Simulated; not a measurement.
The system is CsI.

```
Cs I
1.0
     4.56670    0.00000    0.00000
     0.00000    4.56670    0.00000
     0.00000    0.00000    4.56670
Cs I
1 1
Direct
  0.00000 0.00000 0.00000
  0.50000 0.50000 0.50000
```

* Program: an electronic-structure code
* Task: relaxation of cell and atoms
* Functional: PBEsol
* Dispersion: D4
* Potentials or basis: built-in PAW
* Cutoff: 420 eV (not typed: the program's choice for these potentials)
* k mesh: 6 × 6 × 6
* Occupations: fermi-dirac, width 0.05 eV
* Spin: no spin polarisation

At the start: volume 47.62 Å³/atom.

Problem. Where does the relaxation end?

Solution. It ends after 5 steps and the volume is 44.18 Å³/atom (-7.2 %); space group Pm-3m (No. 221, to 0.05 Å).

Step by step:
```csv
step,energy change (eV),largest force (eV/Å),volume (Å³)
1,0.0000,0.0000,95.24
2,-0.0111,0.0000,92.90
3,-0.0203,0.0000,87.57
4,-0.0206,0.0000,88.36
5,-0.0202,0.0000,88.36
```

Final structure:
```
Cs I
1.0
     4.45403    0.00000    0.00000
     0.00000    4.45403    0.00000
     0.00000    0.00000    4.45403
Cs I
1 1
Direct
  0.00000 0.00000 0.00000
  0.50000 0.50000 0.50000
```

Caveat: the plane-wave basis is chosen anew once the cell has moved, so the energies of steps on either side of that aren't comparable; the PAW data sets come from PBE, with cores solved anew for the run's functional, which leaves a small shift of forces and pressure.

The PBEsol+D4 cell relaxation behind this (2 atoms in its input) took 8.6 s on 2 threads of Intel Xeon at 2.5 GHz (Skylake/Cascade Lake), with a peak memory of 0.41 GiB. The command was `dft run input.yaml --threads 2 --pin off --max-ram 5632MiB --backend cpu --events-out ev --progress --plain --runs-dir out`. The host was shared with other jobs. The program was a development build.
